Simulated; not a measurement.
YbZn2As2: Ti on a Zn site

Computed with a plane-wave PAW code (scalar-relativistic, PAW set soft_2): PBEsol, no spin polarisation, 420 eV cutoff, k-mesh 4×4×4 shifted by half a step.

The relaxed host crystal (no gap at this level of theory):

```cif
data_structure
_symmetry_space_group_name_H-M 'P 1'
_symmetry_Int_Tables_number 1
_cell_length_a 4.1315
_cell_length_b 4.1315
_cell_length_c 6.6922
_cell_angle_alpha 90.000
_cell_angle_beta 90.000
_cell_angle_gamma 120.000
_cell_volume 98.93
loop_
_atom_site_label
_atom_site_type_symbol
_atom_site_fract_x
_atom_site_fract_y
_atom_site_fract_z
_atom_site_occupancy
As1 As 0.33333 0.66667 0.25260 1
As2 As 0.66667 0.33333 0.74740 1
Yb1 Yb 0.00000 0.00000 0.00000 1
Zn1 Zn 0.33333 0.66667 0.63639 1
Zn2 Zn 0.66667 0.33333 0.36361 1
```

Supercell of 20 atoms, rows of the matrix [[0,-1,1],[0,-1,-1],[2,2,0]] times the cell vectors; Ti on a Zn site at (0.333, 0.667, 0.636) in fractions of the cell above. Atoms are relaxed at the host's cell, from a start shaken by 0.03 Å near the defect. The cell loses 1 of its 8 Zn, so this is a heavily doped crystal.

Distances from the Ti atom (Å), by shell of the perfect crystal:

```csv
shell,perfect crystal,"relaxed, charge 0"
3 As,2.50,2.49
1 As,2.57,2.49
3 Zn,3.00,2.92
```

```tsv
charge	gap of the cell on the mesh (eV)
0	0.00
```

Formation energy of the neutral defect: -0.41 eV, taking atoms from and to the elements' standard states (no corrections for gases), so it belongs to those chemical potentials alone.

A negative value doesn't mean that the atoms enter by themselves: with the elements as reservoirs, compounds of them would form first.

Caveats: 4f shell without a U, which puts 4f levels too near the Fermi level; small supercell, so energies and levels can be off by tenths of an eV; one random start near the defect, so other minima are possible.

Wall-clock times, where recorded: PBEsol cell relaxation (5 atoms), 25 s; PBEsol single point (20 atoms), 28 s; PBEsol relaxation (20 atoms), 5.2 min. They ran on 8 threads of Arm Neoverse V2. Launch command: `dft run input.yaml --threads 8 --pin off --max-ram 14336MiB --backend cpu --events-out ev --progress --plain --runs-dir out`. This isn't a like-for-like benchmark. The machines were shared with other jobs. The program was a development build.
